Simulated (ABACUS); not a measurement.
## SnS2: single point with PBE

SnS2:

```
Sn S
1.0
     3.67585    0.00000    0.00000
    -1.83792    3.18338    0.00000
     0.00000    0.00000   12.33895
Sn S
2 4
Cartesian
  1.8379 1.0611 1.5425
  0.0000 2.1223 7.7120
  0.0000 0.0000 6.2508
  0.0000 0.0000 0.0813
  0.0000 2.1223 3.0034
  1.8379 1.0611 9.1728
```

Measurements of this composition are mostly on another form, of space group No. 164.

- Program: ABACUS 3.10.1
- Task: single point
- Functional: PBE
- Potentials or basis: PseudoDojo NC SR 0.4.1 PBE standard
- Cutoff: 993 eV
- Density cutoff: 3973 eV
- Basis: plane waves
- k mesh: 8 × 8 × 3
- Occupations: fermi-dirac, width 0.05 eV
- Spin: no spin polarisation
- Radial cutoff of the potentials (pseudo_rcut): 10 bohr
- SCF threshold on the density: 1e-08
- Max SCF steps: 100
- Eigensolver: dav
- Mixing: broyden
- Mixing share: 0.7
- Symmetry key: 1
- Bands: 32

```yaml
Pressure: 2.4 GPa
Largest_force: 0.269 eV/Å
Band_gap_on_the_k_mesh: 1.40 eV, indirect (least direct gap 1.63 eV)
```

Forces on the atoms (eV/Å):
```
Sn   0.000  0.000  0.001
Sn   0.000  0.000  0.001
S    0.000  0.000 -0.269
S    0.000  0.000 -0.269
S    0.000  0.000  0.268
S    0.000  0.000  0.268
```

Stress tensor (GPa, compression positive):
```
2.33 0.00 0.00
0.00 2.33 0.00
0.00 0.00 2.62
```

Levels at points of the mesh, in eV from the valence-band top:
```
           k point  band 24  band 25  band 26  band 27  band 28  band 29
(0.00, 0.00, 0.00)    -0.16    -0.16    -0.06     1.99     2.93     3.72
(0.50, 0.50, 0.00)    -0.43    -0.30    -0.23     1.40     1.68     4.62
```

Run time: 47 s on 4 MPI ranks on Intel(R) Xeon(R) Platinum 8488C (Sapphire Rapids) (shared host), peak memory 0.44 GiB a rank.

Caveat: spin-orbit coupling is left out, which moves the levels of the heavy elements; an odd mesh through Γ misses points on the zone boundary, where band edges often lie; this functional lacks dispersion, which binds the layers, so the pressure and a relaxed spacing across them are unreliable.
